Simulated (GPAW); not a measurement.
Here is a GPAW 26.7.0 calculation.

File run.py:

```python
from ase import Atoms
from ase.calculators.mixing import SumCalculator
from ase.dft.bandgap import bandgap
from ase.io import write
from ase.units import GPa
from dftd3.ase import DFTD3
from gpaw import GPAW, PW

atoms = Atoms(['Cu', 'O'],
              cell=[[0.0, 2.11656, 2.11656],
                    [2.11656, 0.0, 2.11656],
                    [2.11656, 2.11656, 0.0]],
              scaled_positions=[[0.02949772, 0.02810087, 0.90802599],
                                [0.47050228, 0.47189913, 0.59197401]],
              pbc=True)

calc = GPAW(mode=PW(800),
            xc='MGGA_X_TPSS+MGGA_C_TPSS',
            kpts={'size': (11, 11, 11), 'gamma': True},
            occupations={'name': 'fermi-dirac', 'width': 0.05},
            nbands=19,
            convergence={'density': 1e-05, 'energy': 1e-05},
            eigensolver='davidson',
            maxiter=150,
            txt='gpaw.txt')
atoms.calc = SumCalculator([calc, DFTD3(method='tpss', damping='d3bj')])
energy = atoms.get_potential_energy()
forces = atoms.get_forces()
stress = atoms.get_stress()
calc.write('gs.gpw')
write('result.traj', atoms)
print(f'Energy: {energy:.6f} eV')
print('Forces (eV/A):')
print(forces.round(4))
print('Stress (GPa):', (stress / GPa).round(3))
print('Fermi level:', round(calc.get_fermi_level(), 4), 'eV')
print(f'Gap: {bandgap(calc)[0]:.4f} eV, direct: {bandgap(calc, direct=True)[0]:.4f} eV')
```

Potentials or basis: GPAW PAW data sets (gpaw-data 1.2.1), pw.

Run with:

```sh
$ OMP_NUM_THREADS=1 python run.py
```

Predict the pressure.

10.2 GPa.

What does it give for the largest force?

1.287 eV/Å.

Estimate the band gap on the k mesh.

none (metal or under the smearing width).

What does it give for the dispersion energy per atom?

-0.419 eV.

Forces on the atoms (eV/Å):
```
Cu   0.850  0.781 -0.570
O   -0.850 -0.781  0.570
```

Caveat: with this Cu data set, volumes or pressures lay over 1.5 % or 2 GPa off other programs in two to four cells of ten; the PAW data sets were made with another functional, which shifts forces and pressure a little; an odd number of electrons without spin polarisation forces a metal; a magnetic or distorted state may lie lower; the run has no spin polarisation; semilocal functionals often make such compounds metallic where correlation or magnetic order opens a gap, which also shifts bond lengths; pairwise dispersion overbinds metals, which lowers pressure and volume.

Run time: the TPSS+D3(BJ) single point behind this (2 atoms in its input) took 11 min (wall time) on one thread of AMD EPYC 7R13 (Zen 3). The host was shared with other jobs, which can slow a run.
